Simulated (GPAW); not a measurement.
SiRu:

```xyz
2
Lattice="2.9161 0.0000 0.0000 0.0000 2.9161 0.0000 0.0000 0.0000 2.9161" Properties=species:S:1:pos:R:3 pbc="T T T"
Ru    0.0000    0.0000    0.0000
Si    1.4581    1.4581    1.4581
```

The cell comes from a database or a generator and needn't be the stable form of this composition.

Base run:

```yaml
Program: GPAW 26.7.0
Functional: PBE
Potentials_or_basis: GPAW PAW data sets (gpaw-data 1.2.1)
Cutoff: 500 eV
Basis: pw
k_mesh: 7 × 7 × 7
Occupations: fermi-dirac, width 0.05 eV
Spin: no spin polarisation
```

Its results: band gap on the k mesh none (metal or under the smearing width); pressure 7.5 GPa.

Task: The run is repeated on the same cell with these changes: cutoff from 500 eV to 450 eV. What comes out?

Result: Band gap on the k mesh none (metal or under the smearing width); pressure 6.8 GPa.

Caveats: the cutoff is short for stress and forces, so pressures can be off by a GPa or more.

Run times: of two timed runs behind this (PBE single point; inputs of 2 atoms), the shorter took 5.5 s of wall time and the longer 5.6 s, on one thread of Arm Neoverse V1. The hosts were shared with other jobs.
